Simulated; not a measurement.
A 5-atom cell of PbHfO3 (Pm-3m) from a materials database, relaxed with r2SCAN, was run in a PAW code under altered settings. All numbers are computed, without spin polarisation but where a row says otherwise.

```
CELL_PARAMETERS angstrom
4.13199 0.00000 0.00000
0.00000 4.13199 0.00000
0.00000 0.00000 4.13199
ATOMIC_POSITIONS crystal
Hf 0.50000 0.50000 0.50000
Pb 0.00000 0.00000 0.00000
O 0.00000 0.50000 0.50000
O 0.50000 0.00000 0.50000
O 0.50000 0.50000 0.00000
```

The base run's other keys:
```yaml
kpoints:
  mp_grid: { grid: [4, 4, 4] }
hamiltonian:
  xc: hse06
scf:
  occupations: { method: fixed }
  n_extra_bands: 5
```

It takes 18 iterations with 1357 plane waves at 420 eV and 10 k points, and leaves a mean stress of +0.08 GPa. The gap over this mesh is 3.505 eV. It ran on 4 threads of Intel(R) Xeon(R) Processor @ 2.50GHz (Skylake/Cascade Lake) (shared host).

Outcomes, with energy and stress as changes against the base:

| setting | outcome | ΔF (meV/atom) | Δ mean stress (GPa) | gap on the mesh (eV) | iterations | wall time |
| --- | --- | --- | --- | --- | --- | --- |
| PBE hybrid, exx coeff 0.3, omega 0.2078 1/Å | converged | – | -0.8 | 3.726 | 16 | 60 s |
| hamiltonian.pseudopotentials: nc (cutoff then 1240 eV) | cut off | – | – | – | 15 | 2.7 min |

A dash marks a value that wasn't obtained or can't be compared. «Cut off» means the job's short time limit, which needn't be the setting's fault. Stress is positive in compression. The base took 67 s.

- PBE hybrid, exx coeff 0.3, omega 0.2078 1/Å. That is 30 % exact exchange, screened with ω = 0.2078 1/Å, against HSE06's 25 % screened at 0.208 1/Å. The mean stress moves by -0.8 GPa and the gap on the mesh by +0.221 eV (to 3.726). Totals of different functionals aren't comparable.
- hamiltonian.pseudopotentials: nc. The run had no result when its short time limit came, after 15 iterations (the base needs 18).

Spin-orbit coupling is left out; in compounds of Pb, Bi, Tl or Hg it can lower a gap by up to about 1 eV, split its edges or invert the bands.

The program warns that its thresholds are loose for a hybrid's stress.

The meshes of the hybrids are coarse, so their gaps aren't converged to the digits shown.
